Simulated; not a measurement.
Input and command of a calculation (plane waves; scalar-relativistic PAW potentials unless the input names others):

```yaml
crystal:
  lattice:
    - [3.67234852, 0.0, 0.0]
    - [0.0, 3.67234852, 0.0]
    - [0.0, 0.0, 3.67234852]
  atoms:
    - { symbol: Cu, position: [0.0, 0.5, 0.5] }
    - { symbol: Cu, position: [0.5, 0.0, 0.5] }
    - { symbol: Cu, position: [0.5, 0.5, 0.0] }
    - { symbol: Pd, position: [0.0, 0.0, 0.0] }
basis:
  ecutwfc: 420
kpoints:
  mp_grid: { grid: [12, 12, 12] }
hamiltonian:
  xc: pbe
scf:
  occupations: { method: gaussian, width: 0.1 }
  initial_density: { chi_scale: 0.1 }
output:
  forces: true
  eigenvalues: true
  stress: true
```

```bash
dft run input.yaml --threads 1 --pin off --max-ram 1331MiB --backend cpu --events-out ev --progress --plain --runs-dir out
```

Abridged log:
```
Pseudopotentials: kind: paw
Pseudopotential: Cu, paw, valence charge 19, recommended cutoff 420 eV (normal)
Pseudopotential: Pd, paw, valence charge 18, recommended cutoff 420 eV (normal)
Functional definition: PBE
Crystal: 4 atoms, lattice volume = 49.526 Å³
Basis set: ecut = 420 eV, 949 PW (Γ), exchange–correlation on 50×50×50 points (8 copies of the dense FFT grid, shifted against one another)
Bands: 45, of which v1, the nominal top of the filled ones, is band 38 counted from 1 (37 counted from 0)
Symmetry: 48 space group operations
Space group: Pm-3m (ITA 221), of the structure as read, at distance tolerance 3.7e-5 Å
k-points: 84 of 1728
Initial density: superposition of atomic densities (chi_scale 0.1, normalization cell, long waves kept (reshape's long-wave potential 0.00 eV rms))
Initial wavefunctions: pseudopotential atomic-orbital guess
Functional: x = pbe(κ = 0.804, μ = 0.21951497), c = pbe(β = 0.06672455)
SCF iter   1: F=—  HF=-26854.806549 eV  |F-HF|=—  |Δ(HF+E_count)|=         —  Δρ=2.43e-1  dr2=4.12e1  ethr=3.10e-3  ⟨swp⟩=5.6  Hψ=12391  notcnv=0  defer=33
SCF iter   2: F=—  HF=-26850.316282 eV  |F-HF|=—  |Δ(HF+E_count)|=    4.49e0  Δρ=1.18e-1  dr2=1.14e1  ethr=3.10e-3  ⟨swp⟩=2.2  Hψ=6998  notcnv=0  defer=162
SCF iter   3: F=—  HF=-26848.956375 eV  |F-HF|=—  |Δ(HF+E_count)|=    1.36e0  Δρ=4.83e-2  dr2=7.32e-1  ethr=3.10e-3  ⟨swp⟩=2.3  Hψ=6332  notcnv=0  defer=167
SCF iter   4: F=—  HF=-26848.760419 eV  |F-HF|=—  |Δ(HF+E_count)|=   1.96e-1  Δρ=1.35e-2  dr2=1.30e-1  ethr=9.76e-4  ⟨swp⟩=2.0  Hψ=6270  notcnv=0  defer=168
SCF iter   5: F=—  HF=-26848.738443 eV  |F-HF|=—  |Δ(HF+E_count)|=   2.20e-2  Δρ=3.93e-3  dr2=1.61e-2  ethr=1.74e-4  ⟨swp⟩=2.2  Hψ=6415  notcnv=0  defer=168
SCF iter   6: F=—  HF=-26848.735227 eV  |F-HF|=—  |Δ(HF+E_count)|=   3.22e-3  Δρ=1.22e-3  dr2=1.35e-3  ethr=2.14e-5  ⟨swp⟩=2.5  Hψ=5363  notcnv=0  defer=168
SCF iter   7: F=—  HF=-26848.734881 eV  |F-HF|=—  |Δ(HF+E_count)|=   3.46e-4  Δρ=6.87e-4  dr2=1.49e-4  ethr=1.80e-6  ⟨swp⟩=2.0  Hψ=5671  notcnv=0  defer=168
SCF iter   8: F=—  HF=-26848.734852 eV  |F-HF|=—  |Δ(HF+E_count)|=   2.92e-5  Δρ=1.13e-4  dr2=1.03e-5  ethr=1.98e-7  ⟨swp⟩=2.0  Hψ=5238  notcnv=0  defer=168
SCF iter   9: F=—  HF=-26848.734841 eV  |F-HF|=—  |Δ(HF+E_count)|=   1.14e-5  Δρ=4.98e-5  dr2=1.36e-6  ethr=1.38e-8  ⟨swp⟩=2.0  Hψ=5463  notcnv=0  defer=168
SCF iter  10: F=-26848.734841 eV  HF=-26848.734841 eV  |F-HF|=3.63e-8  |Δ(HF+E_count)|=   2.15e-7  Δρ=1.34e-5  dr2=9.04e-8  ethr=1.33e-10  ⟨swp⟩=8.5  Hψ=18154  notcnv=0
SCF 1 converged in 10 iterations: F = -26848.734841 eV  dr2 = 9.04e-8
SCF converged after 10 iterations
Free energy (F): -26848.734841 eV
Harris-Foulkes:  -26848.734841 eV  (|F-HF|=3.63e-8)
Internal energy: -26848.728272 eV  (E = F + TS)
E sigma→0 (E₀):  -26848.731556 eV
Entropy (-TS):   -0.006569 eV (-1.642 meV/atom)
Fermi energy:    17.819598 eV
--- Forces (eV/Å), atoms counted from 1 ---
  atom   1  Cu     0.00000000     0.00000000     0.00000000
  atom   2  Cu     0.00000000     0.00000000     0.00000000
  atom   3  Cu     0.00000000     0.00000000     0.00000000
  atom   4  Pd     0.00000000     0.00000000     0.00000000
--- Stress (GPa, compression-positive) ---
        6.292884       0.000000       0.000000
        0.000000       6.292884       0.000000
        0.000000       0.000000       6.292884
  P = ⅓ Tr σ = 6.2929 GPa (62.929 kbar)
```

Apart from outputs and empty bands, the input differs from a reference run on usual settings in scf.initial_density.chi_scale: not typed → 0.1. The reference, at the same geometry (not necessarily relaxed), gave pressure 6.29 GPa, largest force 0.000 eV/Å, no gap on the mesh. This run converged in 10 SCF iterations (reference: 7) with an energy at zero smearing within 0.01 meV/atom of the reference's, pressure 6.29 GPa, largest force 0.000 eV/Å, no gap on the mesh.

Of two timed runs behind this (inputs of 4 atoms), the shorter needed 19 s of wall time and the longer 20 s, on one thread (processor not recorded). Of these: PBE single point, 19 s. The program was a development build.
